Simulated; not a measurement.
Geometry optimisation: input, command and trajectory.

```yaml
crystal:
  lattice:
    - [4.3687452705, 0.0, 0.0]
    - [0.0, 2.6632386504, 0.0]
    - [0.0, 0.0, 4.8102046402]
  atoms:
    - { symbol: Mo, position: [0.25, 0.0, 0.1631186893] }
    - { symbol: Mo, position: [0.75, 0.0, 0.8368813107] }
    - { symbol: Pt, position: [0.25, 0.5, 0.6640009892] }
    - { symbol: Pt, position: [0.75, 0.5, 0.3359990108] }
basis:
  ecutwfc: 420
kpoints:
  mp_grid: { grid: [10, 16, 8] }
hamiltonian:
  xc: pbe
scf:
  occupations: { method: gaussian, width: 0.1 }
output:
  forces: true
  stress: true
  eigenvalues: true
relax:
  adjacent_minimum: "off"
  f_tol: 0.01
  max_steps: 30
  cell: { stress_tol: 0.1, fix: [volume] }
```

```bash
dft run input.yaml --threads 1 --pin off --max-ram 2560MiB --backend cpu --events-out ev --progress --plain --runs-dir out
```

The calculation used DFT PBE, scalar-relativistic, plane waves, PAW.

The volume is held at 0.91 times that of the relaxed cell.

Of 4 frames 3 are shown, positions in Å and forces in eV/Å; the SCF threshold varies from step to step. Steps run on the plane waves of an earlier cell, with a Pulay correction in the pressure. The basis is chosen afresh for the last frame, the zero of the energies, and at times for earlier ones too; energy and pressure step there, also at an unchanged geometry. The mark taken_back stands on steps that the optimiser undid.

```xyz
4
Lattice="4.3687 0.0000 0.0000 0.0000 2.6632 0.0000 0.0000 0.0000 4.8102" Properties=species:S:1:pos:R:3:forces:R:3 pbc="T T T" step=1 free_energy_over_end_meV_per_atom=0.02 pressure_GPa=32.43
Mo    1.0922    0.0000    0.7846    0.0000    0.0000   -0.0059
Mo    3.2766    0.0000    4.0256    0.0000    0.0000    0.0059
Pt    1.0922    1.3316    3.1940    0.0000    0.0000   -0.0193
Pt    3.2766    1.3316    1.6162    0.0000    0.0000    0.0193
4
Lattice="4.3747 0.0000 0.0000 0.0000 2.6628 0.0000 0.0000 0.0000 4.8044" Properties=species:S:1:pos:R:3:forces:R:3 pbc="T T T" step=2 free_energy_over_end_meV_per_atom=0.03 pressure_GPa=32.40 taken_back
Mo    1.0937    0.0000    0.7827    0.0000    0.0000    0.0149
Mo    3.2810    0.0000    4.0217    0.0000    0.0000   -0.0149
Pt    1.0937    1.3314    3.1882    0.0000    0.0000    0.0177
Pt    3.2810    1.3314    1.6162    0.0000    0.0000   -0.0177
4
Lattice="4.3714 0.0000 0.0000 0.0000 2.6630 0.0000 0.0000 0.0000 4.8076" Properties=species:S:1:pos:R:3:forces:R:3 pbc="T T T" step=4 free_energy_over_end_meV_per_atom=0.00 pressure_GPa=32.42
Mo    1.0929    0.0000    0.7839    0.0000    0.0000    0.0002
Mo    3.2786    0.0000    4.0237    0.0000    0.0000   -0.0002
Pt    1.0929    1.3315    3.1913    0.0000    0.0000   -0.0003
Pt    3.2786    1.3315    1.6163    0.0000    0.0000    0.0003
```

The run took 62 s on 1 thread of Intel(R) Xeon(R) Platinum 8559C (Emerald Rapids) (shared host), peak memory 0.73 GiB.

Spin–orbit coupling is left out, which can shift energies with elements as heavy as these.